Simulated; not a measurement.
Theory: DFT PBE, scalar-relativistic, plane waves, PAW. Settings: cutoff 420 eV, Γ-centred meshes spaced at most about 0.3 Å⁻¹, and about 0.25 Å⁻¹ or finer for metals (2π included), Gaussian smearing. No spin polarisation.

Each guess is relaxed in cell and atoms at zero pressure, on a coarse mesh first where it starts far from rest and then on a converged one. The steps can't lower the symmetry of the start, but it can rise. Energies are static (0 K, no zero-point motion).

Two unrelaxed guesses for SnO:

A.

```yaml
crystal:
  lattice:
    - [3.82952, 0.00000, 0.00000]
    - [-1.91476, 3.31647, 0.00000]
    - [0.00000, 0.00000, 6.09651]
  atoms:
    - { symbol: Sn, position: [0.00000, 0.00000, 0.00000] }
    - { symbol: Sn, position: [0.00000, 0.00000, 0.50000] }
    - { symbol: O, position: [0.00000, 0.00000, 0.23486] }
    - { symbol: O, position: [0.00000, 0.00000, 0.76514] }
```

B.

```yaml
crystal:
  lattice:
    - [3.49338, 0.00000, 0.00000]
    - [-1.74669, 3.02535, 0.00000]
    - [0.00000, 0.00000, 5.75565]
  atoms:
    - { symbol: Sn, position: [0.00000, 0.00000, 0.00000] }
    - { symbol: Sn, position: [0.00000, 0.00000, 0.50000] }
    - { symbol: O, position: [0.33333, 0.66667, 0.75000] }
    - { symbol: O, position: [0.66667, 0.33333, 0.25000] }
```

Question: Which guess leads to the lower structure, and by how much?

Answer: B ends lower, by 209 meV/atom. A: P6/mmm at 19.4 Å³/atom → P6/mmm at 20.4 Å³/atom; B: P6_3/mmc at 15.2 Å³/atom → P6_3/mmc (nickel arsenide type) at 16.8 Å³/atom. Counting O atoms around Sn (those within 1.25 times the shortest such distance or 1.15 times the sum of covalent radii, 1.27 where that leaves under three; the shortest distance is added where it exceeds 1.18 times the sum of covalent radii), the end of A has Sn 2 and the end of B has Sn 6 from 2.6 Å. End of A. Conventional cell: a = 3.422 Å, c = 4.024 Å. Sn has 2 O at 2.01 Å; around O lie 2 Sn at 2.01 Å. End of B. Conventional cell: a = 3.469 Å, c = 6.438 Å. Around Sn lie 6 O at 2.57 Å; O has 6 Sn at 2.57 Å.

Ends held by symmetry can be saddle points. Neither end is the lowest form computed: that has the litharge type, space group P4/nmm (No. 129), is reached from a cell as deposited in COD and lies 0.53 eV/atom below the better end. Some candidate types were left out of the draw beforehand, so a known form may be missing.
